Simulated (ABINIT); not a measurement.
Here is an ABINIT 10.8.3 (patched build) calculation.

File run.abi:

```
# Pseudopotentials
pp_dirpath "./"
pseudos "Bi.LDA_PW-JTH.xml"

# Structure
acell 4.7289800521 4.7289800521 4.7289800521 Angstrom
rprim
     0.4794902865     0.2768338460     0.8327377059
    -0.4794902865     0.2768338460     0.8327377059
     0.0000000000    -0.5536676920     0.8327377059
ntypat 1
znucl 83
natom 2
typat 1 1
xred
     0.7660000000     0.7660000000     0.7660000000
     0.2340000000     0.2340000000     0.2340000000
chkprim 0
chksymtnons 0
tolsym 1.0e-6

# Plane-wave basis
ecut 30.0
pawecutdg 52.0

# k points
kptopt 1
ngkpt 6 6 6
nshiftk 1
shiftk 0.0 0.0 0.0

# Exchange and correlation
ixc 7

# Bands and occupations
nband 19
occopt 3
tsmear 0.05 eV

# SCF cycle
nstep 100
tolvrs 1.0e-9

# Output
iomode 3
prtwf 0
prtden 0
prteig 0
prtebands 0
enunit 1

# Relaxation
ionmov 2
ntime 60
tolmxf 0.0001
optcell 2
dilatmx 1.08
ecutsm 0.5
```

Potentials or basis: JTH PAW LDA v2.0.

The run is started by

```console
$ abinit run.abi > log 2>&1
```

Problem. Estimate the relaxed cell.

Solution. a = 4.660 Å, b = 4.660 Å, c = 4.660 Å, α = 57.56°, β = 57.56°, γ = 57.56°.

Problem. Predict the space group after relaxing (to 0.05 Å).

Solution. R-3m (No. 166).

Problem. Predict the relaxed volume.

Solution. 33.77 Å³/atom.

Final structure:
```
CELL_PARAMETERS angstrom
2.24354 1.29531 3.87364
-2.24354 1.29531 3.87364
0.00000 -2.59062 3.87364
ATOMIC_POSITIONS crystal
Bi 0.76472 0.76472 0.76472
Bi 0.23528 0.23528 0.23528
```

Zero-point motion and thermal expansion aren't in these numbers.

Time and hardware: the LDA cell relaxation behind this (2 atoms in its input) took 24 min on one thread of Intel Xeon Platinum 8259CL (Skylake/Cascade Lake). The host was shared with other jobs, which can slow a run.
